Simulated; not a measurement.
Level of theory: DFT PBE, scalar-relativistic, plane waves, PAW. Settings: cutoff 420 eV, Γ-centred meshes spaced at most about 0.3 Å⁻¹ (2π included), Gaussian smearing. No spin polarisation.

All energies are static (0 K, no zero-point motion).

Task: Order these relaxed structures of AlGa3N4 by energy, lowest first, with the energy over the lowest of them.
A.

```
Al Ga N
1.0
     2.98376    0.00000    0.00000
     0.00000    2.98376    0.00000
     0.00000    0.00000    8.45732
Al Ga N
1 3 4
Direct
  0.00000 0.00000 0.00000
  0.50000 0.50000 0.24662
  0.00000 0.00000 0.50000
  0.50000 0.50000 0.75338
  0.00000 0.00000 0.24367
  0.50000 0.50000 0.50000
  0.00000 0.00000 0.75633
  0.50000 0.50000 0.00000
```

B.

```
Al Ga N
1.0
     4.51141    0.00000    0.00000
     0.00000    4.51141    0.00000
     0.00000    0.00000    4.51141
Al Ga N
1 3 4
Direct
  0.00000 0.00000 0.00000
  0.50000 0.50000 0.00000
  0.50000 0.00000 0.50000
  0.00000 0.50000 0.50000
  0.75575 0.75575 0.24425
  0.75575 0.24425 0.75575
  0.24425 0.75575 0.75575
  0.24425 0.24425 0.24425
```

Result: B (0 meV/atom), A (412 meV/atom). Forms: B P-43m; A P4/mmm. Counting N atoms around Al and Ga (those within 1.25 times the shortest such distance or 1.15 times the sum of covalent radii): B has Al 4, Ga 4; A has Al 6, Ga 6. Origin: A, invented; B, reached from a Materials Project cell. The lowest form computed isn't among them: it has Al and Ga ordered on wurtzite sites, space group Pm (No. 6), 11.5 Å³/atom, is reached from a Materials Project cell and lies 7 meV/atom below the best shown.

Cells relaxed within their symmetry can be saddle points. Some types were kept out of the candidates beforehand, so the set may lack a known form.
